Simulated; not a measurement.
MnBr2:

```xyz
3
Lattice="3.8200 0.0000 0.0000 -1.9100 3.3082 0.0000 0.0000 0.0000 6.1900" Properties=species:S:1:pos:R:3 pbc="T T T"
Br    1.9100    1.1027    4.6425
Br    0.0000    2.2055    1.5475
Mn    0.0000    0.0000    0.0000
```

```yaml
Program: an electronic-structure code
Task: single point
Functional: PBEsol
Potentials_or_basis: built-in PAW
Cutoff: "420 eV (not typed: the program's choice for these potentials)"
k_mesh: 8 × 8 × 5
Occupations: fermi-dirac, width 0.05 eV
Spin: collinear spin, ferromagnetic start
Starting_moments: "[0.0, 0.0, 4.0] μB"
```

On this cell: pressure -1.4 GPa; largest force 0.399 eV/Å; net moment 5.00 μB per cell; site moments Br +0.11; Mn +4.42 μB; band gap on the k mesh 1.36 eV, indirect (least direct gap 1.43 eV).

The same run follows on a disturbed copy (atoms moved at random, drawn with an rms of 0.05 Å):

```
CELL_PARAMETERS angstrom
3.82000 0.00000 0.00000
-1.91000 3.30822 0.00000
0.00000 0.00000 6.19000
ATOMIC_POSITIONS crystal
Br 0.66800 0.34008 0.75358
Br 0.34828 0.68237 0.24341
Mn 0.99953 0.99241 0.99940
```

**Question.** What does the disturbed cell give?

**Answer.** The energy moves by -4.6 meV/atom; pressure -0.6 GPa; largest force 0.224 eV/Å; net moment 5.00 μB per cell; site moments Br +0.11; Mn +4.38 μB; band gap on the k mesh 1.31 eV, indirect (least direct gap 1.39 eV).

Forces on the atoms (eV/Å):
```
Br   0.032 -0.044  0.217
Br  -0.036 -0.091 -0.172
Mn   0.003  0.135 -0.045
```

Stress tensor (GPa, compression positive):
```
-0.74  0.01 -0.18
 0.01 -0.74 -0.11
-0.18 -0.11 -0.44
```

Caveats: odd divisions of the mesh miss points on the zone boundary, where band edges often lie, so the gap on the mesh can be too wide; the cell's inner coordinates are idealised or old, which leaves forces on the atoms; the PAW data sets come from PBE, with cores solved anew for the run's functional, which leaves a small shift of forces and pressure; this functional lacks dispersion, which binds the layers, so the pressure and a relaxed spacing across them are unreliable (some runs).

A k mesh can miss the band edges.

Timing: of two timed runs behind this (PBEsol single point; inputs of 3 atoms), the shorter needed 8 s of wall time and the longer 40 s, on one thread of Intel Xeon at 2.3 GHz. Launch command: `dft run input.yaml --threads 1 --pin off --max-ram 3584MiB --backend cpu --events-out ev --progress --plain --runs-dir out`. The hosts were shared with other jobs. The program was a development build.
